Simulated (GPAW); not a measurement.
Here is a GPAW 26.7.0 calculation.

Contents of run.py:

```python
from ase.dft.bandgap import bandgap
from ase.io import read, write
from ase.units import GPa
from gpaw import GPAW, PW

atoms = read('POSCAR')
atoms.set_initial_magnetic_moments([4.0, 0.0])

calc = GPAW(mode=PW(600),
            xc='LDA',
            kpts={'size': (9, 9, 8), 'gamma': True},
            occupations={'name': 'fermi-dirac', 'width': 0.05},
            setups={'Cr': '14:d,4.5'},
            nbands=-10,
            maxiter=120,
            txt='gpaw.txt')
atoms.calc = calc
energy = atoms.get_potential_energy()
forces = atoms.get_forces()
stress = atoms.get_stress()
calc.write('gs.gpw')
write('result.traj', atoms)
print(f'Energy: {energy:.6f} eV')
print('Forces (eV/A):')
print(forces.round(4))
print('Stress (GPa):', (stress / GPa).round(3))
print('Moments:', calc.get_magnetic_moments().round(3))
print('Fermi level:', round(calc.get_fermi_level(), 4), 'eV')
print(f'Gap: {bandgap(calc)[0]:.4f} eV, direct: {bandgap(calc, direct=True)[0]:.4f} eV')
```

The input POSCAR:

```
CrN
1.0
    2.6717856673      0.0000000000      0.0000000000
   -1.3358928337      2.3138342614      0.0000000000
    0.0000000000      0.0000000000      2.5789430800
Cr N
1 1
Direct
    0.6666666667      0.3333333333      0.5000000000
    0.3333333333      0.6666666667      0.0000000000
```

Potentials or basis: the program's PAW data sets (release 1.2.1) made for this functional, other valence, pw.

The run is started by

```bash
$ OMP_NUM_THREADS=1 python run.py
```

**Question.** Estimate the pressure.

**Answer.** 48.1 GPa.

**Question.** Predict the site moments.

**Answer.** Cr +2.89; N -0.11 μB.

**Question.** What does it give for the net moment?

**Answer.** 2.96 μB per cell.

**Question.** Estimate the band gap on the k mesh.

**Answer.** None (metal or under the smearing width).

Stress tensor (GPa, compression positive):
```
51.15  0.00  0.00
 0.00 51.15  0.00
 0.00  0.00 42.10
```

Caveat: the cutoff is short for stress and forces, so pressures can be off by a GPa or more; the pressure on the cell as given is tens of GPa; a cell with one magnetic atom can't hold antiferromagnetic order, which such compounds often take. The state reached can hang on the start; a lower one may exist.

Cost: the LDA+U single point behind this (2 atoms in its input) took 28 s (wall time) on one thread of Arm Neoverse V2. The host was shared with other jobs.
